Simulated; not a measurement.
## What is wrong with this input? (TiO)

Someone meant to compute TiO with r2SCAN, plane waves and PAW and wrote this input.

```yaml
crystal:
  lattice:
    - [2.8516080131, 0.0, 0.0]
    - [-1.4258040066, 2.469564981, 0.0]
    - [0.0, 0.0, 5.567503]
  atoms:
    - { symbol: Ti, position: [0.3333333333, 0.6666666667, 0.25] }
    - { symbol: Ti, position: [0.6666666667, 0.3333333333, 0.75] }
    - { symbol: O, position: [0.0, 0.0, 0.0] }
    - { symbol: O, position: [0.0, 0.0, 0.5] }
basis:
  ecutwfc: 500
kpoints:
  mp_grid: { grid: [18, 18, 8] }
hamiltonian:
  xc: r2scan
  hubbard: { sites: [{ species: Fe, l: d, u_eff: 4.0 }] }
scf:
  occupations: { method: gaussian, width: 0.1 }
output:
  forces: true
  stress: true
  eigenvalues: true
```

Command:

```bash
dft run input.yaml --threads 1 --pin off --max-ram 2560MiB --backend cpu --events-out ev --progress --plain --runs-dir out
```

From the log:

```text
Error: inconsistent input (hamiltonian.hubbard.sites[].species, crystal.atoms): hamiltonian.hubbard: Fe is not a species of this cell
```

Problem. Name the fault and the cure.

Solution. The fault is a Hubbard U on a species that isn't in the cell. The entry names no atom of the cell. The cure is the entry removed.

Fix:

```diff
 hamiltonian:
-  hubbard: { sites: [{ species: Fe, l: d, u_eff: 4.0 }] }
```

With the mended input the run converges and gives a pressure of -5.33 GPa, no gap.

The mended run took 22 s on 1 thread of Arm Neoverse V2 (shared host), peak memory 0.53 GiB.

This form isn't the usual stable structure of the compound.